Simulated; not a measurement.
**Pressure against volume in YbSi2Os2**

The cell was found by a structure search, and a cell as deposited in COD relaxes into it.

The calculation used DFT PBE, scalar-relativistic, plane waves, PAW. Settings of the last relaxation (5-atom cell): 420 eV, 10×10×10 k points, Gaussian smearing of 0.10 eV, no spin polarisation.

```
Yb Si Os
1.0
    -2.07794    2.07794    4.88501
     2.07794   -2.07794    4.88501
     2.07794    2.07794   -4.88501
Yb Si Os
1 2 2
Direct
  0.00000 0.00000 0.00000
  0.62750 0.62750 0.00000
  0.37250 0.37250 0.00000
  0.25000 0.75000 0.50000
  0.75000 0.25000 0.50000
```

The cell was set to several volumes, with shape and atoms relaxed at each where symmetry leaves them free. Pressure is positive in compression, and energies count from the lowest row. No row has a gap on its mesh.

```
row  V (Å³/atom)  P (GPa)  ΔE (meV/atom)
  1       14.849    26.73          150.4
  2       15.355        ?              ?
  3       15.862    11.12           33.2
  4       16.368     5.05            7.8
  5       16.874     0.03            0.0
  6       17.380    -4.14            6.7
  7       17.887    -7.45           25.2
  8       18.562   -10.71           63.8
```

Problem. Find B = −V·ΔP/ΔV from rows 4 and 6 and from rows 1 and 3, and from the two its slope B′ and its value B0 at zero pressure.

Solution. Rows 4 and 6 give −(16.368 + 17.380)/2 × (-4.14 − (5.05))/(17.380 − 16.368) = 153.2 GPa at a mean pressure of 0.46 GPa. Rows 1 and 3 give −(14.849 + 15.862)/2 × (11.12 − (26.73))/(15.862 − 14.849) = 236.6 GPa at a mean pressure of 18.93 GPa. So B′ = (236.6 − 153.2)/(18.93 − (0.46)) = 4.52 and B0 = 153.2 − 4.52 × (0.46) = 151.1 GPa. A third-order Birch–Murnaghan fit to all the energies gives B0 = 149.8 GPa and B′ = 5.4.

Problem. Estimate the pressure and energy of row 2.

Solution. From row 5, V0 = 16.874 × (1 + (0.03)/151.1) = 16.877 Å³/atom. Murnaghan's form P = (B0/B′)·[(V0/V)^B′ − 1] gives (151.1/4.52) × [(16.877/15.355)^4.52 − 1] = 17.82 GPa; the computed pressure is 18.32 GPa, so the estimate is off by -0.50 GPa. The work of compression from row 3, with the mean of the two pressures, gives ΔE = 33.2 + (17.82 + 11.12)/2 × (15.862 − 15.355)/160.2 × 1000 = 79.0 meV/atom (1 eV/Å³ = 160.2 GPa); the computed value is 79.6 meV/atom.

These runs have no spin–orbit coupling, which can matter for Os. The 4f shell of Yb is treated without a Hubbard U. Trial moments died out on the coarse mesh, so the last step has no spin; another magnetic start might hold. All volumes keep the k mesh of the relaxed cell. A later test with randomly moved atoms came back to the same energy, though modes that don't fit the test's cell weren't probed.

Wall times with 5 atoms in the input, where recorded: PBE single point, 26 s; PBE cell relaxation (4 runs), 13 to 39 s each; PBE fixed-volume relaxation (7 runs), 40 to 49 s each. They ran on one thread of Intel Xeon 6975P-C (Granite Rapids). Launch command: `dft run input.yaml --threads 1 --pin off --max-ram 2560MiB --backend cpu --events-out ev --progress --plain --runs-dir out`. This isn't a like-for-like benchmark. The hosts were shared with other jobs. The program was a development build.
